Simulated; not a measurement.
This TiH2 structure is the end of a relaxation. The cell was found from a structure generator's guess, not taken from experiment.

These are results of an electronic-structure code, DFT PBE, scalar-relativistic, plane waves, PAW, not measurements. Cutoff 420 eV, Γ-centred mesh, Gaussian smearing, no spin polarisation.

```yaml
crystal:
  lattice:
    - [1.53231, 0.88468, 2.95140]
    - [-1.53231, 0.88468, 2.95140]
    - [0.00000, -1.76936, 2.95140]
  atoms:
    - { symbol: Ti, position: [0.00000, 0.00000, 0.00000] }
    - { symbol: H, position: [0.60996, 0.60996, 0.60996] }
    - { symbol: H, position: [0.39004, 0.39004, 0.39004] }
```

Formation energies are uncorrected and refer to the elements' standard structures at the same level (H₂ as a molecule).

Q: Find its symmetry and describe it.

A: R-3m (No. 166). Conventional cell: a = 3.065 Å, c = 8.854 Å. Ti has 6 H at 1.84 Å; H is surrounded by 3 Ti at 1.84 Å and 4 H at 1.95–2.03 Å.

Q: What is its formation energy per atom?

A: −0.24 eV/atom.

Q: Is it a metal?

A: Yes, bands cross the Fermi level on the 18×18×18 mesh.

The last run used an 18×18×18 mesh for its 3-atom cell and Gaussian smearing of 0.10 eV. With hydrogen, zero-point motion can shift formation energies by some tens of meV/atom. Symmetry constrained the relaxation, so the result can be a saddle point. Another cell of TiH2 relaxed alike, in I4/mmm (a cell as deposited in COD), lies 255 meV/atom lower, so this cell isn't the stable form at this level.

Wall time of the runs with 3 atoms in the input, where recorded: PBE single point (2 runs), 0.98 to 2.6 s each; PBE cell relaxation (3 runs), 5.9 to 49 s each. They ran on one thread of Arm Neoverse V2. Launch command: `dft run input.yaml --threads 1 --pin off --max-ram 2560MiB --backend cpu --events-out ev --progress --plain --runs-dir out`. The times give a sense of scale, and aren't a controlled comparison. The hosts were shared, and the program was a development build.
